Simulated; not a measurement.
Space group P6_3/mmc (No. 194). a = 4.558 Å, b = 4.558 Å, c = 9.949 Å, α = 90.00°, β = 90.00°, γ = 120.00°
```json
{"atom": "K", "site": "2a", "symmetry": "-3m.", "x": "0.0000", "y": "0.0000", "z": "0.0000"}
{"atom": "Hg", "site": "2d", "symmetry": "-6m2", "x": "0.3333", "y": "0.6667", "z": "0.7500"}
{"atom": "As", "site": "2c", "symmetry": "-6m2", "x": "0.3333", "y": "0.6667", "z": "0.2500"}
```

Equation of state of this KHgAs structure (not necessarily the ground state), with shape and atoms relaxed at each volume where symmetry leaves them free. It has no gap at any of these volumes. All numbers below come from DFT r2SCAN, scalar-relativistic, plane waves, PAW.

Settings: cutoff 500 eV, Γ-centred mesh 9×9×4 on the computed 6-atom cell, Gaussian smearing of 0.10 eV; no spin polarisation.

| V (Å³/atom) | E − E(largest V) (meV/atom) | P (GPa) |
| --- | --- | --- |
| 28.043 | 2.04 | 1.70 |
| 28.938 | -4.86 | 0.80 |
| 29.833 | -7.11 | 0.01 |
| 30.728 | -5.31 | -0.65 |
| 31.623 | 0.00 | -1.23 |

Question: Fit a third-order Birch–Murnaghan equation to E(V).

Answer: V0 = 29.86 Å³/atom, B0 = 24 GPa, B0' = 3.7.

Spin-orbit coupling is left out, which matters for the bands of heavy elements.

Cost: 5 runs of about 26 core-minutes in all, on Arm Neoverse N1 (shared hosts).